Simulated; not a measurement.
## Calculated Al-27 NMR of the central transition for KAlH4

Cell: an entry of the Crystallography Open Database (COD; perhaps a calculated or model structure), taken as it stands.

```cif
data_KAlH4
_symmetry_space_group_name_H-M 'Pnma'
_symmetry_Int_Tables_number 62
_cell_length_a 9.0090
_cell_length_b 5.7670
_cell_length_c 7.3990
_cell_angle_alpha 90.000
_cell_angle_beta 90.000
_cell_angle_gamma 90.000
loop_
_atom_site_label
_atom_site_type_symbol
_atom_site_symmetry_multiplicity
_atom_site_Wyckoff_symbol
_atom_site_fract_x
_atom_site_fract_y
_atom_site_fract_z
K K 4 c 0.1778 0.2500 0.1621
Al Al 4 c 0.5663 0.2500 0.8184
H9 H 8 d 0.4194 0.9810 0.3127
H17 H 4 c 0.7055 0.2500 0.9623
H21 H 4 c 0.4034 0.2500 0.9184
```

One atom of each set is listed.

Computed with an electronic-structure code: DFT, PBE, plane waves and PAW, scalar-relativistic, 420 eV cutoff, Γ-centred 3×5×4 k-points, Fermi–Dirac smearing 0.02 eV.

Al-27 has I = 5/2 and Q = 146.6 mb (Pyykkö 2018); at 11.7 T its Larmor frequency is ν₀ = 129.9 MHz. Only the quadrupole interaction is simulated: positions count from each site's isotropic chemical shift, and J coupling is left out, as are shift anisotropy and dipolar coupling, which fast spinning averages.

Simulated pattern of one Al site (fast magic-angle spinning, Gaussian broadening 0.008 kHz):

| offset (kHz) | height |
| --- | --- |
| -0.3785 | 0 |
| -0.3662 | 1 |
| -0.3539 | 8 |
| -0.3416 | 9 |
| -0.3293 | 9 |
| -0.3170 | 9 |
| -0.3046 | 9 |
| -0.2923 | 10 |
| -0.2800 | 11 |
| -0.2677 | 28 |
| -0.2554 | 35 |
| -0.2431 | 38 |
| -0.2308 | 43 |
| -0.2185 | 51 |
| -0.2062 | 84 |
| -0.1939 | 97 |
| -0.1816 | 73 |
| -0.1693 | 67 |
| -0.1569 | 65 |
| -0.1446 | 65 |
| -0.1323 | 67 |
| -0.1200 | 73 |
| -0.1077 | 88 |
| -0.0954 | 100 |
| -0.0831 | 74 |
| -0.0708 | 63 |
| -0.0585 | 57 |
| -0.0462 | 52 |
| -0.0339 | 48 |
| -0.0216 | 35 |
| -0.0092 | 2 |
| 0.0031 | 0 |

(1) Which |C_Q| and η does the pattern imply?

Results:

(1) The pattern spans 0.343 kHz before broadening and its centre of gravity is at -0.148 kHz, which fixes P_Q; the places of the horns and steps fix η. That gives P_Q = 1.79 MHz, |C_Q| = 1.74 MHz and η = 0.40. The sign of C_Q can't be read from the pattern.

Run time: a run of the calculation behind this (24 atoms in its input) took 36 s of wall time on one thread of Arm Neoverse V1. Command: `dft run input.yaml --threads 1 --pin off --max-ram 2560MiB --backend cpu --events-out ev --progress --plain --runs-dir out`. The host was shared with other jobs. The program was a development build.
